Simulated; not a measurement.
# BiO under changes of volume

One of the cells (21.630 Å³/atom); the others are scaled copies at fixed shape and fractional positions:

```
CELL_PARAMETERS angstrom
1.99990 1.15464 3.12233
-1.99990 1.15464 3.12233
0.00000 -2.30928 3.12233
ATOMIC_POSITIONS crystal
Bi 0.00727 0.00727 0.00727
O 0.26773 0.26773 0.26773
```

The cell comes from a database or a generator and needn't be the stable form of this composition.

```yaml
Program: an electronic-structure code
Functional: PBEsol
Potentials_or_basis: built-in PAW earlier set
Cutoff: "930 eV (not typed: the program's choice for these potentials)"
k_mesh: 8 × 8 × 8
Occupations: fermi-dirac, width 0.05 eV
Spin: no spin polarisation
```

| volume (Å³/atom) | energy over the lowest point (meV/atom) | pressure (GPa) | largest force (eV/Å) |
| --- | --- | --- | --- |
| 20.332 | 3.84 | 2.4 | 0.007 |
| 20.765 | 0.00 | 0.4 | 0.017 |
| 21.197 | 1.20 | -1.3 | 0.026 |
| 21.630 | 6.91 | -2.9 | 0.035 |
| 22.063 | 16.63 | -4.3 | 0.043 |
| 22.495 | 29.95 | -5.5 | 0.050 |
| 22.928 | ? | ? | ? |

**Question.** What does the run at 22.928 Å³/atom give?

**Answer.** Energy over the lowest point 46.47 meV/atom; pressure -6.7 GPa; largest force 0.057 eV/Å.

Worked out: A Birch-Murnaghan fit of order 3 (a polynomial in V^(-2/3)) to the other rows has its minimum at 20.87 Å³/atom with B0 = V·E''(V) = 87 GPa and B' = 4.4 at fixed shape and positions, which overstates the stiffness. It gives 46.51 meV/atom at 22.928 Å³/atom, against the run's 46.47, and -dE/dV = -6.7 GPa, against -6.7.

Energies are extrapolated to zero smearing.

Caveats: an odd number of electrons without spin polarisation forces a metal; a magnetic or distorted state may lie lower; the PAW data sets come from PBE, with cores solved anew for the run's functional, which leaves a small shift of forces and pressure.

Time and hardware: 7 timed runs behind this (PBEsol single point; inputs of 2 atoms) took 6.7 to 12 s of wall time each (median 10 s), on 2 threads of AMD EPYC 7R43 (Zen 3). Launch command: `dft run input.yaml --threads 2 --pin off --max-ram 5632MiB --backend cpu --events-out ev --progress --plain --runs-dir out`. The hosts were shared, and the program was a development build.
